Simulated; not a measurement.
# ZnPt: the effect of functional

Crystal: ZnPt.

```xyz
2
Lattice="2.8640 0.0000 0.0000 0.0000 2.8640 0.0000 0.0000 0.0000 3.5100" Properties=species:S:1:pos:R:3 pbc="T T T"
Pt    0.0000    0.0000    0.0000
Zn    1.4320    1.4320    1.7550
```

Alike in all runs:

```yaml
Program: an electronic-structure code
Task: band structure
Potentials_or_basis: built-in PAW
k_mesh: 9 × 9 × 8
Occupations: fermi-dirac, width 0.05 eV
Spin: no spin polarisation
```

Task: One run gave: pressure -3.2 GPa. Which functional did it use?
A. r2SCAN
B. PBEsol
C. revPBE
D. RPBE
E. LDA

Result: A.

| functional | cutoff | pressure (GPa) |
| --- | --- | --- |
| LDA | 420 eV (not typed: the program's choice for these potentials) | -10.9 |
| PBEsol | 420 eV (not typed: the program's choice for these potentials) | -5.8 |
| RPBE | 420 eV (not typed: the program's choice for these potentials) | 6.8 |
| revPBE | 420 eV (not typed: the program's choice for these potentials) | 5.6 |
| BLYP | 420 eV (not typed: the program's choice for these potentials) | 12.8 |
| r2SCAN | 500 eV (not typed: the program's choice for these potentials) | -3.2 |

Caveats: the PAW data sets come from PBE, with cores solved anew for the run's functional, which leaves a small shift of forces and pressure.

Runs at the PBE level aren't shown here.

Wall-clock times with 2 atoms in the input: LDA band structure, 1.9 s; revPBE band structure, 1.9 s; RPBE band structure, 2 s; PBEsol band structure, 2.4 s; BLYP band structure, 3 s; r2SCAN band structure, 6.3 s. They ran on 2 threads of Arm Neoverse V1 or Arm Neoverse V2. This isn't a like-for-like benchmark. The hosts were shared, so the times are rough. The program was a development build.
